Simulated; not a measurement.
The calculation used an electronic-structure code, DFT PBE, scalar-relativistic, plane waves, PAW.

Levels along Γ–C | C2–Y2–Γ–M2–D | D2–A–Γ | L2–Γ–V2, in eV from the Fermi level, sorted by energy at each point. Points in fractions of the primitive reciprocal vectors: Γ (0.000 0.000 0.000), C (-0.293 0.293 0.000), C2 (-0.707 -0.293 0.000), Y2 (-0.500 -0.500 0.000), M2 (-0.500 -0.500 0.500), D (-0.750 -0.250 0.500), D2 (-0.250 0.250 0.500), A (0.000 0.000 0.500), L2 (-0.500 0.000 0.500), V2 (-0.500 0.000 0.000).
```tsv
point	k (1/Å, with 2π)	band 51	band 52	band 53	band 54	band 55	band 56	band 57
Γ	0.000	-2.60	-2.24	-0.50	-0.22	0.91	1.15	1.27
-	0.128	-2.58	-2.24	-1.02	-0.83	0.23	0.61	2.06
-	0.256	-2.54	-2.23	-1.81	-1.65	-0.79	-0.37	2.50
-	0.385	-2.68	-2.38	-2.23	-2.05	-1.69	-1.24	2.81
-	0.513	-2.87	-2.61	-2.36	-2.33	-1.99	-1.74	2.65
-	0.641	-2.87	-2.73	-2.64	-2.38	-1.79	-1.65	1.85
-	0.769	-2.83	-2.54	-2.47	-2.06	-1.47	-1.35	1.15
C	0.897	-2.42	-2.08	-2.07	-1.57	-1.02	-1.01	0.57
C2	0.897	-2.42	-2.08	-2.07	-1.57	-1.02	-1.01	0.57
-	0.988	-2.08	-1.71	-1.59	-1.12	-0.78	-0.67	0.26
-	1.079	-1.87	-1.27	-1.03	-0.60	-0.57	-0.33	0.14
-	1.169	-1.82	-1.01	-0.41	-0.23	-0.16	0.06	0.39
-	1.260	-1.87	-1.06	-0.07	0.30	0.39	0.65	0.93
-	1.351	-1.95	-1.18	-0.02	0.73	1.14	1.21	1.40
-	1.442	-2.01	-1.26	-0.02	0.71	1.04	1.89	1.95
Y2	1.532	-2.03	-1.29	-0.04	0.58	0.92	2.36	2.54
-	1.623	-2.17	-1.47	0.21	0.67	1.10	2.02	2.20
-	1.714	-2.26	-1.81	0.55	0.94	1.27	1.60	1.64
-	1.804	-2.13	-1.96	0.24	0.70	1.29	1.65	1.96
-	1.895	-2.38	-1.62	-0.62	0.80	0.96	1.50	1.75
-	1.985	-2.56	-1.38	-1.24	0.57	0.92	1.15	1.54
-	2.075	-2.65	-1.96	-0.83	0.13	0.96	1.05	1.38
Γ	2.166	-2.60	-2.24	-0.50	-0.22	0.91	1.15	1.27
-	2.245	-2.58	-2.17	-0.62	-0.07	0.80	1.00	1.28
-	2.324	-2.44	-1.97	-0.78	0.17	0.59	0.60	1.23
-	2.403	-2.14	-1.67	-0.92	0.06	0.22	0.61	1.18
-	2.482	-1.71	-1.29	-1.03	-0.45	0.04	0.90	1.14
-	2.561	-1.28	-1.10	-0.86	-0.79	-0.12	1.09	1.23
-	2.640	-1.42	-1.14	-0.44	-0.38	-0.23	0.95	1.13
M2	2.719	-1.59	-1.16	-0.26	-0.12	-0.08	0.78	0.88
-	2.828	-1.59	-1.49	-0.75	-0.11	-0.06	0.81	0.90
-	2.938	-2.00	-1.70	-1.35	-0.24	-0.20	0.54	0.83
-	3.047	-2.12	-1.93	-1.47	-0.89	-0.54	0.59	0.92
-	3.157	-2.48	-1.80	-1.65	-1.45	-1.10	0.86	1.14
-	3.266	-2.73	-2.27	-1.73	-1.65	-1.42	1.19	1.40
-	3.376	-2.98	-2.57	-2.25	-1.58	-1.38	1.05	1.21
D	3.485	-2.98	-2.68	-2.51	-1.61	-1.34	0.90	1.13
D2	3.485	-2.98	-2.68	-2.51	-1.61	-1.34	0.90	1.13
-	3.594	-3.02	-2.58	-2.19	-1.77	-1.31	0.91	1.33
-	3.704	-3.03	-2.13	-1.95	-1.68	-1.29	0.73	1.41
-	3.813	-2.89	-2.19	-1.49	-1.32	-0.97	0.42	1.25
-	3.923	-2.74	-2.17	-1.31	-0.87	-0.20	0.16	1.02
-	4.032	-2.10	-1.76	-1.32	-0.43	-0.04	0.62	1.15
-	4.142	-1.39	-1.31	-1.10	-0.29	-0.16	1.21	1.23
A	4.251	-1.32	-1.02	-0.64	-0.28	-0.20	0.88	1.26
-	4.330	-1.21	-1.02	-0.59	-0.58	-0.41	0.90	1.48
-	4.409	-1.21	-1.02	-0.87	-0.81	-0.43	0.94	1.48
-	4.488	-1.76	-1.23	-0.98	-0.45	-0.22	0.99	1.10
-	4.567	-2.21	-1.60	-0.89	-0.02	0.06	0.79	1.07
-	4.646	-2.52	-1.91	-0.77	0.05	0.58	0.68	1.17
-	4.725	-2.64	-2.14	-0.61	-0.09	0.81	0.99	1.27
Γ	4.804	-2.60	-2.24	-0.50	-0.22	0.91	1.15	1.27
L2	4.804	-3.05	-2.17	-2.15	-1.71	-0.71	0.31	0.65
-	4.931	-2.99	-2.24	-2.03	-1.84	-0.86	-0.22	0.77
-	5.058	-2.85	-2.40	-2.02	-1.74	-1.35	-0.88	0.95
-	5.185	-2.72	-2.42	-2.11	-1.86	-1.64	-1.04	1.13
-	5.312	-2.48	-2.21	-2.04	-1.98	-1.64	-0.56	1.37
-	5.439	-2.49	-2.20	-1.56	-1.43	-0.85	0.07	1.66
-	5.566	-2.57	-2.23	-0.90	-0.70	0.23	0.75	1.88
Γ	5.694	-2.60	-2.24	-0.50	-0.22	0.91	1.15	1.27
-	5.812	-2.62	-2.15	-1.03	-0.58	0.38	0.75	1.84
-	5.931	-2.63	-1.94	-1.84	-1.15	-0.45	-0.06	2.44
-	6.049	-2.70	-2.35	-1.86	-1.43	-1.22	-0.82	2.71
-	6.167	-2.79	-2.30	-2.25	-1.83	-1.48	-1.03	2.11
-	6.286	-2.90	-2.63	-2.24	-2.15	-1.72	-0.68	1.22
-	6.404	-3.02	-2.91	-2.40	-2.18	-1.47	-0.68	0.43
V2	6.523	-3.09	-3.03	-2.46	-2.10	-1.30	-0.76	0.02
```

The cell has space group C2/m, 10 atoms and 110 electrons in the valence of the PAW potentials, and holds 2 elements, among them Cu; it is relaxed at this level.

Cutoff 420 eV, k mesh 10×10×8. No spin polarisation.

**Question.** Which material gives these bands?

**Answer.** AlCu, conventional cell a = 12.096 Å, b = 4.100 Å, c = 6.939 Å, α = 90.00°, β = 124.93°, γ = 90.00°. Other compounds weren't ruled out.

It was relaxed from a cell as deposited in COD.

Wall times with 10 atoms in the input, where recorded: PBE single point, 2.5 min; PBE cell relaxation, 2.5 min. They ran on 4 threads of Arm Neoverse V2. Launch command: `dft run input.yaml --threads 4 --pin off --max-ram 8192MiB --backend cpu --events-out ev --progress --plain --runs-dir out`. Each time covers all that its run computed. The hosts were shared with other jobs. The program was a development build.
